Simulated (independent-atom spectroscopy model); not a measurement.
RbCeSe₂: photoelectron survey

Material: RbCeSe₂, density 4.845 g/cm³ (from a cell in the Crystallography Open Database). Simulated without chemical shifts from Dirac-Slater cross sections, dipole angular factors and TPP-2M paths; analyser transmission is flat. The TPP-2M gap parameter is set to 0, which shortens the paths if the solid is an insulator. Listed are full shells bound by more than 14 eV, with kinetic energy above 150 eV and area above 1 % of the strongest (a doublet is listed only if both partners pass the cuts on binding and kinetic energy, and then whole if its stronger partner passes 1 %); Auger lines and the 2s levels of N, O and F are left out, and shallow levels are bands in real solids.

Conditions: photon energy 1486.7 eV, 90° between source and analyser.

Peaks as binding energy (eV) (assignment, relative intensity): 15.3 (Rb 4p3/2, 3.0), 16.3 (Rb 4p1/2, 1.6), 17.0 (Ce 5p3/2, 3.6), 19.8 (Ce 5p1/2, 1.8), 30.5 (Rb 4s, 2.0), 37.8 (Ce 5s, 1.9), 54.6 (Se 3d5/2, 17.5), 55.5 (Se 3d3/2, 12.1), 109.0 (Ce 4d, 46.5), 112.0 (Rb 3d5/2, 15.8), 113.0 (Rb 3d3/2, 10.9), 160.7 (Se 3p3/2, 40.4), 166.5 (Se 3p1/2, 20.8), 206.5 (Ce 4p3/2, 20.2), 223.2 (Ce 4p1/2, 9.7), 229.6 (Se 3s, 20.0), 239.1 (Rb 3p3/2, 26.0), 248.7 (Rb 3p1/2, 13.3), 291.0 (Ce 4s, 8.3), 326.7 (Rb 3s, 11.7), 883.8 (Ce 3d5/2, 100.0), 902.4 (Ce 3d3/2, 67.1), 1187.0 (Ce 3p3/2, 27.3), 1274.0 (Ce 3p1/2, 9.6).
